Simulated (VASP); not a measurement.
Crystal: BiClO.

```
Bi Cl O
1.0
     3.88197    0.00000    0.00000
     0.00000    3.88197    0.00000
     0.00000    0.00000    7.33513
Bi Cl O
2 2 2
Cartesian
  1.9410 0.0000 2.4045
  0.0000 1.9410 4.9306
  0.0000 1.9410 1.0889
  1.9410 0.0000 6.2462
  0.0000 0.0000 3.6676
  1.9410 1.9410 3.6676
```

Base run:

* Program: VASP 6.6.1
* Functional: PBEsol
* Potentials or basis: VASP PAW PBE potentials, release 64 (Bi_d, Cl, O)
* Cutoff: 520 eV
* k mesh: 8 × 8 × 4
* Occupations: gaussian, width 0.03 eV
* Spin: no spin polarisation

Its results: band gap on the k mesh 2.53 eV, indirect (least direct gap 2.90 eV); pressure 0.0 GPa.

Q: After a change of settings the same cell gave: band gap on the k mesh 2.61 eV, indirect (least direct gap 2.90 eV); pressure 0.0 GPa. Which change was it?
A. functional from PBEsol to r2SCAN
B. k mesh from 8 × 8 × 4 to 4 × 4 × 4
C. functional from PBEsol to LDA; potentials or basis from VASP PAW PBE potentials, release 64 (Bi_d, Cl, O) to VASP PAW LDA potentials, release 64 (Bi_d, Cl, O)

A: B.

Caveats: the PAW data sets were made with another functional, which shifts forces and pressure a little; spin-orbit coupling is left out, which as a rule narrows the gap of such compounds by several tenths of an eV.

Time and hardware: 6 timed runs behind this (inputs of 6 atoms) took 21 s to 11 min of wall time each (median 2.7 min), on 2 MPI ranks of AMD EPYC 9R45 (Zen 5). Of these: PBEsol band structure (2 runs), 21 s to 2.7 min each; LDA band structure, 2.7 min; r2SCAN band structure, 11 min. The times give a sense of scale, and aren't a controlled comparison. The hosts were shared, so the times are rough.
